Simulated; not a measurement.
# Al2O3: a line through a two-coordinate scan

One line of a two-coordinate grid on Al₂O₃ (R3m, No. 160; 5 atoms in the cell): amplitude of mode 5 (231 cm⁻¹) is varied, at amplitude of mode 4 (231 cm⁻¹) = −0.173 Å.

Method: DFT LDA, scalar-relativistic, plane waves, PAW.

## (1) The system as given

Symmetry: R3m, No. 160, trigonal system. Conventional cell: a = 2.988 Å, b = 2.988 Å, c = 17.153 Å, α = 90.00°, β = 90.00°, γ = 120.00°. Around Al (site symmetry 3m) lie 6 O at 1.95 to 1.97 Å. Al (site symmetry 3m) is surrounded by 5 O at 1.73 to 1.94 Å. O (site symmetry 3m) has 3 Al at 1.73 Å as nearest neighbours. O (site symmetry 3m) is surrounded by 4 Al at 1.91 to 1.97 Å. O (site symmetry 3m) is surrounded by 4 Al at 1.94 to 1.95 Å.

Structure file:

```xyz
5
Lattice="1.4942 0.8627 5.7177 -1.4942 0.8627 5.7177 0.0000 -1.7253 5.7177" Properties=species:S:1:pos:R:3 pbc="T T T"
Al    0.0000    0.0000   13.8429
Al    0.0000    0.0000    5.2601
O     0.0000    0.0000   16.6704
O     0.0000    0.0000    7.1682
O     0.0000    0.0000    3.3203
```

It goes back to an entry of the Materials Project, which need not be the stable form.

This cell was relaxed beforehand with the same method: volume 8.84 Å³/atom, gap on the mesh 4.36 eV.

## (2) The scan

The energy is mapped over two normal modes frozen in (zone-centre modes of the cell shown).

- amplitude of mode 4 (231 cm⁻¹), largest displacement: 7 values from −0.173 to 0.173 Å
- amplitude of mode 5 (231 cm⁻¹), largest displacement: 7 values from −0.173 to 0.173 Å

Nothing else is relaxed (the cell and all other modes fixed). Energies count from the relaxed high-symmetry cell. Points are written as (first, second).

The modes come from a phonon run on the reference cell, made beforehand.

The patterns, per unit of each coordinate (Å):

```
atom      x1      y1     z1      x2      y2     z2
 Al1  -0.500   0.866  0.000   0.866   0.500  0.000
 Al2   0.451  -0.781  0.000  -0.781  -0.451  0.000
  O3   0.423  -0.733  0.000  -0.733  -0.423  0.000
  O4  -0.141   0.244  0.000   0.244   0.141  0.000
  O5  -0.199   0.345  0.000   0.345   0.199  0.000
```

## (3) Grid point (−0.173 Å, −0.173 Å)

Input file input.yaml:

```yaml
crystal:
  lattice:
    - [1.4941662792, 0.8626573035, 5.717701094]
    - [-1.4941662792, 0.8626573035, 5.717701094]
    - [0.0, -1.725314607, 5.717701094]
  atoms:
    - { symbol: Al, position: [0.7401698391, 0.7825495901, 0.898333223] }
    - { symbol: Al, position: [0.3669234474, 0.3287165517, 0.2243333715] }
    - { symbol: O, position: [1.028425124, 0.9925622514, 0.8945830612] }
    - { symbol: O, position: [0.3990367063, 0.4109931044, 0.4436585916] }
    - { symbol: O, position: [0.1669621247, 0.1838312809, 0.2299186728] }
basis:
  ecutwfc: 520.0
kpoints:
  mp_grid: { grid: [9, 9, 9] }
hamiltonian:
  xc: lda
scf:
  occupations: { method: gaussian, width: 0.05 }
output:
  forces: true
  stress: true
  eigenvalues: true
```

Started as:

```bash
> dft run input.yaml --threads 1 --pin off --max-ram 2048MiB --backend cpu --events-out ev --progress --plain --runs-dir out
```

The session goes on with these runs: the other points of the line.

Before running it: what results should come out? Wanted: for each run, amplitude of mode 5; energy; slope; pressure; largest force on an atom.

**Answer**, as computed:

```
amplitude of mode 5 (231 cm⁻¹), largest displacement (Å)  step  energy (meV)  slope (meV per Å)  pressure (GPa)  band gap on the k-mesh (eV)  largest force on an atom (eV/Å)
                                                  −0.173     3           396              −2159            2.33                        4.107                             1.41
                                                  −0.115     4           289              −1546            1.70                        4.173                             1.19
                                                  −0.058     5           219               −887            1.28                        4.219                             1.02
                                                   0.000     6           188               −184            1.08                        4.241                             0.94
                                                   0.058     7           198                560            1.13                        4.237                             0.97
                                                   0.115     8           253               1341            1.44                        4.206                             1.11
                                                   0.173     9           354               2159            2.03                        4.145                             1.33
```

Energies count from the relaxed high-symmetry cell. Slopes come from the forces (and the stress, where the cell changes), not from differences of energies.

The lowest point of the line is at 0.000 Å, 188 meV from the zero. Energies and slopes round the minimum, fitted together, put the minimum at 0.0147 Å, with a curvature of about 13000 meV per Å². The highest point computed, at −0.173 Å, lies 209 meV above the lowest. This is one cut through a surface in two coordinates; the map's lowest point lies off it. With the other coordinates free, the energies away from the reference would be the same or lower.

These are semilocal Kohn-Sham gaps, which aren't the measured quantity. Such gaps usually fall short of the measured ones.

Time and hardware: 9 timed runs behind this (inputs of 5 atoms) needed 14 s to 6.8 min of wall time each (median 15 s), on one thread of Intel Xeon 6975P-C (Granite Rapids). For example: LDA single point (7 runs), 14 to 15 s each; LDA cell relaxation, 26 s. This isn't a like-for-like benchmark. The hosts were shared with other jobs. The program was a development build.
